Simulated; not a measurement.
**Na3InF6: one candidate structure**

Where does Na3InF6 go from the start given, structure listed in a database for this formula (Fm-3m, No. 225)?

Computed with an electronic-structure code (DFT PBEsol, scalar-relativistic, plane waves, PAW, unless a step's input says otherwise).

## 1. The structure to begin with

The structure is cubic, space group Fm-3m (No. 225). The conventional cell has a = 8.570 Å, b = 8.570 Å, c = 8.570 Å, α = 90.00°, β = 90.00°, γ = 90.00°. Na (site symmetry -43m) has 12 F at 3.03 Å in its first shell of neighbours. Na (site symmetry m-3m) is surrounded by 6 F at 2.20 Å. In (site symmetry m-3m) is surrounded by 6 F at 2.09 Å. Around F (site symmetry 4mm) lie 1 In at 2.09 Å and 5 Na at 2.20 to 3.03 Å.

As a file:

```cif
data_structure
_symmetry_space_group_name_H-M 'Fm-3m'
_symmetry_Int_Tables_number 225
_cell_length_a 8.5695
_cell_length_b 8.5695
_cell_length_c 8.5695
_cell_angle_alpha 90.000
_cell_angle_beta 90.000
_cell_angle_gamma 90.000
_cell_volume 629.32
loop_
_atom_site_label
_atom_site_type_symbol
_atom_site_symmetry_multiplicity
_atom_site_Wyckoff_symbol
_atom_site_fract_x
_atom_site_fract_y
_atom_site_fract_z
_atom_site_occupancy
Na1 Na 8 c 0.25000 0.75000 0.75000 1
Na2 Na 4 b 0.50000 0.00000 0.00000 1
In1 In 4 a 0.00000 0.00000 0.00000 1
F1 F 24 e 0.50000 0.00000 0.74331 1
```

## 2. A first look at the start

Contents of input.yaml:

```yaml
crystal:
  lattice:
    - [0.0, 4.284763, 4.284763]
    - [4.284763, 0.0, 4.284763]
    - [4.284763, 4.284763, 0.0]
  atoms:
    - { symbol: Na, position: [0.25, 0.25, 0.25] }
    - { symbol: Na, position: [0.75, 0.75, 0.75] }
    - { symbol: Na, position: [0.5, 0.5, 0.5] }
    - { symbol: In, position: [0.0, 0.0, 0.0] }
    - { symbol: F, position: [0.243308, 0.243308, 0.756692] }
    - { symbol: F, position: [0.243308, 0.756692, 0.756692] }
    - { symbol: F, position: [0.756692, 0.756692, 0.243308] }
    - { symbol: F, position: [0.243308, 0.756692, 0.243308] }
    - { symbol: F, position: [0.756692, 0.243308, 0.756692] }
    - { symbol: F, position: [0.756692, 0.243308, 0.243308] }
basis:
  ecutwfc: 420
kpoints:
  mp_grid: { grid: [4, 4, 4] }
hamiltonian:
  xc: pbesol
scf:
  occupations: { method: gaussian, width: 0.1 }
  lower_state_search: "off"
output:
  forces: true
  stress: true
  eigenvalues: true
```

The run is started by

```
$ dft run input.yaml --threads 1 --pin off --max-ram 2560MiB --backend cpu --events-out ev --progress --plain --runs-dir out
```

Output, shortened:

```text
Warning: RAYON_NUM_THREADS=1 ignored (pool sized by the plan → 1); use --threads N
[...]
Pseudopotentials: kind: paw
Pseudopotential: Na, paw, valence charge 9, recommended cutoff 420 eV (normal), Na.paw
Pseudopotential: In, paw, valence charge 13, recommended cutoff 420 eV (normal), In.paw
Pseudopotential: F, paw, valence charge 7, recommended cutoff 420 eV (normal), F.paw
Functional definition: PBEsol
[...]
Crystal: 10 atoms, lattice volume = 157.330 Å³
Basis set: ecut = 420 eV, 3119 PW (Γ), exchange–correlation on 90×90×90 points (8 copies of the dense FFT grid, shifted against one another)
Bands: 51, of which v1, the nominal top of the filled ones, is band 41 counted from 1 (40 counted from 0)
Symmetry: 48 space group operations
Space group: Fm-3m (ITA 225), of the structure as read, at distance tolerance 5.4e-5 Å
k-points: 8 of 64
[...]
SCF iter   1: F=—  HF=-14764.507145 eV  |F-HF|=—  |Δ(HF+E_count)|=         —  Δρ=1.23e-2  dr2=1.53e-1  ethr=1.77e-3  ⟨swp⟩=6.1  Hψ=1692  notcnv=0  defer=6
[...]
SCF iter   7: F=-14764.462617 eV  HF=-14764.462617 eV  |F-HF|=9.71e-10  |Δ(HF+E_count)|=   4.70e-9  Δρ=1.98e-6  dr2=6.97e-9  ethr=1.22e-10  ⟨swp⟩=4.5  Hψ=1273  notcnv=0
[...]
SCF converged after 7 iterations
Free energy (F): -14764.462617 eV
[...]
E sigma→0 (E₀):  -14764.462617 eV
Fermi energy:    2.592227 eV
[...]
--- Forces (eV/Å), atoms counted from 1 ---
  atom   1  Na    -0.00000000     0.00000000    -0.00000000
  atom   2  Na     0.00000000     0.00000000     0.00000000
  atom   3  Na     0.00000000     0.00000000    -0.00000000
  atom   4  In    -0.00000000     0.00000000     0.00000000
  atom   5  F      0.00000000    -0.00000000    -0.26041288
  atom   6  F      0.26041288     0.00000000    -0.00000000
  atom   7  F      0.00000000    -0.00000000     0.26041288
  atom   8  F      0.00000000    -0.26041288     0.00000000
[...]
--- Stress (GPa, compression-positive) ---
       -2.219034       0.000000      -0.000000
        0.000000      -2.219034      -0.000000
       -0.000000      -0.000000      -2.219034
  P = ⅓ Tr σ = -2.2190 GPa (-22.190 kbar)
--- Band table (eV; the first three rows and the last of 8) ---
[...]
```

Wall time 4.1 s (1 thread of Arm Neoverse V2, shared host); peak memory 0.41 GiB.

Read-out: pressure -2.2 GPa, largest force 0.26 eV/Å, gap on this mesh 4.67 eV. By this gap the next run takes a mesh of 6×6×6 and a smearing of 0.02 eV.

[end of part 1 of 2]
